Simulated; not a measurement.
Crystal: SiO2.

```xyz
9
Lattice="5.0605 0.0000 0.0000 -2.5303 4.3825 0.0000 0.0000 0.0000 5.5414" Properties=species:S:1:pos:R:3 pbc="T T T"
Si    2.5303    0.0000    0.0000
Si    1.2651    2.1913    3.6942
Si   -1.2651    2.1913    1.8471
O    -0.9468    3.4683    0.9236
O     0.0000    1.8284    2.7707
O     1.5835    0.9142    4.6178
O     3.4770    0.9142    0.9236
O     2.5303    2.5541    2.7707
O     0.9468    3.4683    4.6178
```

The cell comes from a database or a generator and needn't be the stable form of this composition.

| Property | Result |
| --- | --- |
| Program | unnamed code |
| Task | relaxation of cell and atoms |
| Functional | RPBE |
| Dispersion | D3(BJ) |
| Potentials or basis | built-in PAW |
| Cutoff | 420 eV (not typed: the program's choice for these potentials) |
| k mesh | 6 × 6 × 5 |
| Occupations | fermi-dirac, width 0.05 eV |
| Spin | no spin polarisation |

At the start: volume 13.66 Å³/atom.

Where does the relaxation end?

It ends after 6 steps and the volume is 13.73 Å³/atom (+0.6 %); space group P6_422 (No. 181, to 0.05 Å).

Step by step:
```tsv
step	energy change (eV)	largest force (eV/Å)	volume (Å³)
1	0.0000	0.3248	122.90
2	-0.0121	0.2484	123.57
3	-0.0227	0.0913	124.39
4	-0.0282	0.0270	123.90
5	-0.0297	0.0006	123.59
6	-0.0320	0.0006	123.59
```

Final structure:
```
CELL_PARAMETERS angstrom
5.07076 0.00000 0.00000
-2.53538 4.39140 0.00000
0.00000 0.00000 5.55029
ATOMIC_POSITIONS crystal
Si 0.50000 0.00000 0.00000
Si 0.50000 0.50000 0.66667
Si 0.00000 0.50000 0.33333
O 0.20557 0.79443 0.16667
O 0.20557 0.41114 0.50000
O 0.41114 0.20557 0.83333
O 0.79443 0.20557 0.16667
O 0.79443 0.58886 0.50000
O 0.58886 0.79443 0.83333
```

Caveat: the plane-wave basis is chosen anew once the cell has moved, so the energies of steps on either side of that aren't comparable; the pressure holds a Pulay correction of +0.5 GPa for the finite cutoff; the PAW data sets come from PBE, with cores solved anew for the run's functional, which leaves a small shift of forces and pressure.

Time and hardware: the RPBE+D3(BJ) cell relaxation behind this (9 atoms in its input) took 25 s on 4 threads of Arm Neoverse N1, with a peak memory of 0.44 GiB. The command was `dft run input.yaml --threads 4 --pin off --max-ram 11264MiB --backend cpu --events-out ev --progress --plain --runs-dir out`. The host was shared with other jobs. The program was a development build.
